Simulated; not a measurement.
A plane-wave DFT run (scalar-relativistic PAW potentials unless the input names others): input and command.

```yaml
crystal:
  lattice:
    - [3.1072994938, 0.0, 0.0]
    - [0.0, 3.1072994938, 0.0]
    - [0.0, 0.0, 6.1841440312]
  atoms:
    - { symbol: In, position: [0.0, 0.0, 0.0], spin: 2.0 }
    - { symbol: Sb, position: [0.0, 0.0, 0.5] }
basis:
  ecutwfc: 420
kpoints:
  mp_grid: { grid: [14, 14, 8] }
hamiltonian:
  xc: pbe
scf:
  occupations: { method: gaussian, width: 0.1 }
  max_iter: 50
output:
  forces: true
  eigenvalues: true
  stress: true
```

```bash
dft run input.yaml --threads 1 --pin off --max-ram 1331MiB --backend cpu --events-out ev --progress --plain --runs-dir out
```

Problem. What is wrong with this input?

Solution. The program refuses it, because of a moment without spin polarisation (crystal.atoms[0].spin: not typed → 2.0). Without that key it is accepted.

Abridged log:
```
Error: inconsistent input (magnetization.spin_polarized): false but per-atom `spin:`, `per_species`, `initial_magnetization`, `magnetic_field`, or `spin_locking` is set
```